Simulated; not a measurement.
# CuPd (Skaergaardite) (Pm-3m): phonons with LDA

Aim: the phonons of CuPd (Skaergaardite) with LDA.

All numbers are computed with an electronic-structure code; they aren't measurements. Logs are shortened: lines on timing, memory, paths and dates and some standing lists are left out, and cuts for length are marked.

### 1 The structure

Symmetry: Pm-3m, No. 221, cubic system. The conventional cell has a = 2.988 Å, b = 2.988 Å, c = 2.988 Å, α = 90.00°, β = 90.00°, γ = 90.00°. Pd (site symmetry m-3m) is surrounded by 8 Cu at 2.59 Å. Cu (site symmetry m-3m) is surrounded by 8 Pd at 2.59 Å.

### 2 Phonons, LDA

input.yaml

```yaml
crystal:
  lattice:
    - [2.988, 0.0, 0.0]
    - [0.0, 2.988, 0.0]
    - [0.0, 0.0, 2.988]
  atoms:
    - { symbol: Pd, position: [0.5, 0.5, 0.5] }
    - { symbol: Cu, position: [0.0, 0.0, 0.0] }
hamiltonian:
  xc: lda
  pseudopotentials: { kind: paw }
kpoints:
  mp_grid: { grid: [7, 7, 7] }
scf:
  occupations: { method: fermi_dirac, width: 0.05 }
phonons:
  method: dfpt
```

Potentials or basis: built-in PAW.

Launch:

```console
$ dft run input.yaml --threads 2 --pin off --max-ram 5632MiB --backend cpu --events-out ev --progress --plain --runs-dir out
```

The program printed:

```text
Warning: RAYON_NUM_THREADS=2 ignored (pool sized by the plan → 2); use --threads N
Engine: dft, aarch64-unknown-linux-gnu
Pseudopotentials: kind: paw
Pseudopotential: Pd, paw, valence charge 18, recommended cutoff 420 eV (normal), Pd.paw
Pseudopotential: Cu, paw, valence charge 19, recommended cutoff 420 eV (normal), Cu.paw
Functional definition: SPW92
  exchange = slater_x
  correlation = pw_c
Crystal: 2 atoms, lattice volume = 26.677 Å³
Basis set: ecut = 420 eV, 485 PW (Γ), exchange–correlation on 40×40×40 points (8 copies of the dense FFT grid, shifted against one another)
Bands: 23, of which v1, the nominal top of the filled ones, is band 19 counted from 1 (18 counted from 0)
Symmetry: 48 space group operations
k-points: 40 of 343 (irreducible under 8 space group operations, time reversal used)
Non-local potential: Pd, projectors of the file, l = 0: 2, l = 1: 2, l = 2: 2, l = 3: 1
Non-local potential: Cu, projectors of the file, l = 0: 3, l = 1: 2, l = 2: 3, l = 3: 1
PAW form: soft (Blöchl's): semilocal exchange-correlation on the pseudo side does not see the compensation charge
PAW frozen core: Pd, regenerated for the run's functional, and the local potential with it (the file was generated under x = pbe(κ = 0.804, μ = 0.2195149727645171), c = pbe(β = 0.06672455060314922))
PAW frozen core: Cu, regenerated for the run's functional, and the local potential with it (the file was generated under x = pbe(κ = 0.804, μ = 0.2195149727645171), c = pbe(β = 0.06672455060314922))
PAW one-centre angular grid: Pd, 590 points (default); XC on 64 Gauss nodes
PAW one-centre angular grid: Cu, 590 points (default); XC on 64 Gauss nodes
Initial density: superposition of atomic densities (neutral atoms: chi_scale 0, normalization atom), corrected by the library's trained network
Initial wavefunctions: pseudopotential atomic-orbital guess
Functional: x = slater, c = lda
SCF iter   1: F=—  HF=-13400.476500 eV  |F-HF|=—  |Δ(HF+E_count)|=         —  Δρ=2.03e-2  dr2=6.32e-2  ethr=1.77e-3  ⟨swp⟩=5.9  Hψ=3798  notcnv=0
preconditioner: auto → none  [metal: Δε(μ)=0.047 eV  Ē_g=10.577 eV  σ=0.050 eV  W_gap=0.23  n_scr=6 (ndim 8)  ℏωp=32.9 eV  f_vac=0.000  D(μ)=2.25/eV (n_scr^D=26)  sad-step TF]
SCF iter   2: F=—  HF=-13400.465662 eV  |F-HF|=—  |Δ(HF+E_count)|=   1.08e-2  Δρ=7.11e-3  dr2=1.36e-2  ethr=1.71e-4  ⟨swp⟩=2.8  Hψ=1780  notcnv=0  defer=7
SCF iter   3: F=—  HF=-13400.463186 eV  |F-HF|=—  |Δ(HF+E_count)|=   2.48e-3  Δρ=1.56e-3  dr2=3.19e-4  ethr=3.69e-5  ⟨swp⟩=2.3  Hψ=1396  notcnv=0  defer=7
SCF iter   4: F=—  HF=-13400.463106 eV  |F-HF|=—  |Δ(HF+E_count)|=   7.94e-5  Δρ=3.30e-4  dr2=3.04e-5  ethr=8.63e-7  ⟨swp⟩=2.3  Hψ=1642  notcnv=0  defer=7
SCF iter   5: F=—  HF=-13400.463102 eV  |F-HF|=—  |Δ(HF+E_count)|=   4.24e-6  Δρ=2.73e-5  dr2=1.20e-7  ethr=8.23e-8  ⟨swp⟩=1.4  Hψ=962  notcnv=0  defer=7
SCF iter   6: F=—  HF=-13400.463097 eV  |F-HF|=—  |Δ(HF+E_count)|=   5.61e-6  Δρ=4.10e-6  dr2=3.59e-9  ethr=3.24e-10  ⟨swp⟩=2.0  Hψ=1365  notcnv=0  defer=7
SCF iter   7: F=—  HF=-13400.463097 eV  |F-HF|=—  |Δ(HF+E_count)|=  5.78e-10  Δρ=3.13e-7  dr2=1.37e-11  ethr=9.71e-12  ⟨swp⟩=2.0  Hψ=1252  notcnv=0  defer=7
SCF iter   8: F=-13400.463097 eV  HF=-13400.463097 eV  |F-HF|=3.64e-12  |Δ(HF+E_count)|=  3.64e-12  Δρ=4.01e-8  dr2=1.15e-13  ethr=1.00e-12  ⟨swp⟩=5.5  Hψ=3849  notcnv=0
SCF 1 converged in 8 iterations: F = -13400.463097 eV  dr2 = 1.15e-13
DFPT response loops at Γ: preconditioner auto → Kerker (q_TF=auto, 2.881 Å⁻¹) (partly filled bands, converged f_vac=0.000); β = 1.00, the filter's whole step (`scf.mixing.beta` (0.50) is not read by the response loops under this deck's `scf.mixing.preconditioner`; to damp them name `kerker` or `kerker_dos`, under which they read `scf.mixing.beta`, and type it under 1.00, their step now; both keys bind the ground state too); Broyden in place of MSR1
SCF converged after 8 iterations
Free energy (F): -13400.463097 eV
Harris-Foulkes:  -13400.463097 eV  (|F-HF|=3.64e-12)
Internal energy: -13400.446498 eV  (E = F + TS)
E sigma→0 (E₀):  -13400.454797 eV
Entropy (-TS):   -0.016599 eV (-8.299 meV/atom)
Fermi energy:    17.521981 eV
--- Per-component energies (eV) ---
  E_band       = -496.727659
  E_kinetic    = 814.323171
  E_local      = -5894.609373  (includes V_loc(G=0)·N_el)
  E_nonlocal   = 618.562457
  E_hartree    = 2538.842522
  E_xc         = -256.586524
  E_vxc        = -326.639921  (∫ρ·V_xc dr)
  E_paw        = -5217.262235  (= ΣΔE_a)
  E_vpaw       = -786.049392  (= ΣTr[D̂ρ^β])
  E_aug_tail   = 0.000377  (compensation charges beyond the density's cutoff)
  E_ewald      = -6004.847285
  E_core_change = 1.130394  (= ΣΔE_core)
  E_smearing   = -0.016599  (= −TS)
  E_closure    = 0.000000  (closes the sum)
  Σ components = -13400.463097   (vs F -13400.463097, Δ=0.00e0)
--- Band table (eV; the first three rows and the last of 40) ---
  k-point 0: bands = ["-93.3358", "-66.0548", "-51.1535", "-51.1535", "-51.1535", "-31.8031", "-31.8031", "-31.8031", "9.7331", "13.0502", "13.0502", "15.1058", "15.1058", "15.1058", "16.4577", "16.4577", "17.4345", "17.4345", "17.4345", "26.4151", "26.4151", "26.4151", "33.6458"]
  k-point 1: bands = ["-93.3358", "-66.0537", "-51.1551", "-51.1534", "-51.1534", "-31.8207", "-31.8018", "-31.8018", "10.1228", "13.2050", "13.2400", "15.1061", "15.1061", "15.2071", "16.2978", "16.5208", "17.0913", "17.0913", "17.3232", "24.4217", "27.1954", "27.1954", "33.3708"]
  k-point 2: bands = ["-93.3356", "-66.0512", "-51.1585", "-51.1531", "-51.1531", "-31.8601", "-31.7989", "-31.7989", "11.2042", "13.6371", "13.6420", "15.1470", "15.1470", "15.4867", "15.8520", "16.3822", "16.3822", "16.6833", "17.0209", "21.3058", "29.1916", "29.1916", "32.7627"]
  k-point 39: bands = ["-93.3347", "-66.0379", "-51.1602", "-51.1602", "-51.1602", "-31.8742", "-31.8741", "-31.8741", "13.5454", "13.7520", "13.7520", "14.9005", "14.9005", "14.9058", "16.3239", "16.3239", "17.2669", "17.2669", "22.7909", "24.2753", "24.9559", "24.9559", "27.8849"]
--- Phonons (Γ-DFPT): 2 representative perturbations + reference, on 40 of 343 k-points (Σ response iterations 8) ---
  k mesh reduced under 8 symmetry operations, with k and −k counted as one. Each operation leaves every solved perturbation unchanged. A smaller set is not used because it would not reduce the number of displacements times k-points to solve
  ASR residual: 1.042e-4 → 0.000e0 eV/Å²; symmetrization residual: 9.056e-6 eV/Å²
  ASR residual per site (eV/Å²): 1.04e-4 1.04e-4
  Γ frequencies (cm⁻¹): 0.00 0.00 0.00 204.04 204.04 204.04
  non-analytic LO–TO correction: not included (Born effective charges unavailable; polar crystals: no LO–TO splitting at Γ)
```

It took 4.1 s on 2 threads of Arm Neoverse V1, shared host; peak memory 0.38 GiB.

What came out:

```yaml
Free_energy: -13400.4631 eV
Band_gap_on_the_k_mesh: none (metal or under the smearing width)
Highest_phonon_frequency_at_Γ: 204 cm⁻¹
```

Phonon frequencies in cm⁻¹ (negative: imaginary):
```tsv
q point	frequencies
(0.000, 0.000, 0.000)	0 0 0 204 204 204
```

Caveat: the PAW data sets come from PBE, with cores solved anew for the run's functional, which leaves a small shift of forces and pressure.
